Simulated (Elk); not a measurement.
An Elk run on EuN with settings drawn from a wide range, so not all are converged; totals and levels move with the basis, and no second program has checked them. Level of theory: DFT, Wu-Cohen GGA, all-electron APW+lo, Dirac cores, scalar-relativistic bands (Elk 11.2.3 with local patches). Elk's input is in atomic units.

Command: `OMP_NUM_THREADS=1 elk`

```
tasks
  0
  110
  115
  15
  21

xctype
  26

rgkmax
  7

gmaxvr
  10

lmaxapw
  8

lmaxo
  6

lmaxi
  3

nrmtscf
  1.5

nempty
  4

epspot
  1e-05

epsengy
  1e-05

maxscl
  60

swidth
  0.002

stype
  3

lradstp
  4

mixtype
  3

hmaxvr
  6

reducebf
  0.5

spinpol
  .true.

tforce
  .true.

autolinengy
  .true.

spincore
  .true.

sppath
  './'

avec
  0.00000000000 4.67351468881 4.67351468881
  4.67351468881 0.00000000000 4.67351468881
  4.67351468881 4.67351468881 0.00000000000

atoms
  2
  'Eu.in'
  1
  0.000000000000 0.000000000000 0.000000000000   0.000 0.000 -0.500
  'N.in'
  1
  0.500000000000 0.500000000000 0.500000000000   0.000 0.000 0.000

ngridk
  6 6 6

plot1d
  8 30
  0.0000000000 0.0000000000 0.0000000000
  0.5000000000 0.0000000000 0.5000000000
  0.6250000000 0.2500000000 0.6250000000
  0.3750000000 0.3750000000 0.7500000000
  0.0000000000 0.0000000000 0.0000000000
  0.5000000000 0.5000000000 0.5000000000
  0.5000000000 0.2500000000 0.7500000000
  0.5000000000 0.0000000000 0.5000000000
```

Muffin-tin radii in the species files: N 1.53, Eu 2.38 bohr.

The cell comes from COD entry 9008631, which wasn't checked; take it as a given geometry. The listed cell was then made from it by scaling, straining or moving an atom.

Question: What does the run give?

Answer: It refused before any iteration.
```
Error(init0): requested spin-polarised run with spin-unpolarised
 exchange-correlation functional
```

Timing: the Elk run behind this (2 atoms in its input) lasted 0.02 s of wall time on one thread (processor not recorded).
